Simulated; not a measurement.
Hf:

```
Hf
1.0
     0.00000    2.22000    2.22000
     2.22000    0.00000    2.22000
     2.22000    2.22000    0.00000
Hf
1
Direct
  0.00000 0.00000 0.00000
```

This isn't the form of Hf at room conditions, which is hcp.

| Quantity | Value |
| --- | --- |
| Program | unnamed code |
| Task | relaxation of cell and atoms |
| Functional | HF |
| Potentials or basis | built-in PAW |
| Cutoff | 420 eV (not typed: the program's choice for these potentials) |
| k mesh | 5 × 5 × 5 |
| Occupations | fermi-dirac, width 0.05 eV |
| Spin | no spin polarisation |

At the start: volume 21.88 Å³/atom.

Where does the relaxation end?

It ends after 7 steps and the volume is 25.47 Å³/atom (+16.4 %); space group Fm-3m (No. 225, to 0.05 Å).

Step by step:
```
step  energy change (eV)  largest force (eV/Å)  volume (Å³)
   1              0.0000                0.0000        21.88
   2             -0.1894                0.0000        25.24
   3             -0.1894                0.0000        25.26
   4             -0.2105                0.0000        25.26
   5             -0.2104                0.0000        25.45
   6             -0.2104                0.0000        25.47
   7             -0.2109                0.0000        25.47
```

Final structure:
```
Hf
1.0
     0.00000    2.33519    2.33519
     2.33519    0.00000    2.33519
     2.33519    2.33519    0.00000
Hf
1
Direct
  0.00000 0.00000 0.00000
```

Caveat: the k mesh is coarse (spacing up to 0.49 Å⁻¹), so the values aren't converged, least of all with exact exchange; the volume moved by over 15 %; the plane-wave basis is chosen anew once the cell has moved, so the energies of steps on either side of that aren't comparable; the pressure holds a Pulay correction of +0.6 GPa for the finite cutoff; the volume moved by +16 % from the deposited cell, more than functionals usually miss; the PAW data sets come from PBE, with cores solved anew for the run's functional, which leaves a small shift of forces and pressure.

Time and hardware: the HF cell relaxation behind this took 40 s (wall time) on one NVIDIA H100 GPU, with 2 threads of AMD EPYC 7R13 (Zen 3). The host was shared, so the time is rough. The program was a development build.
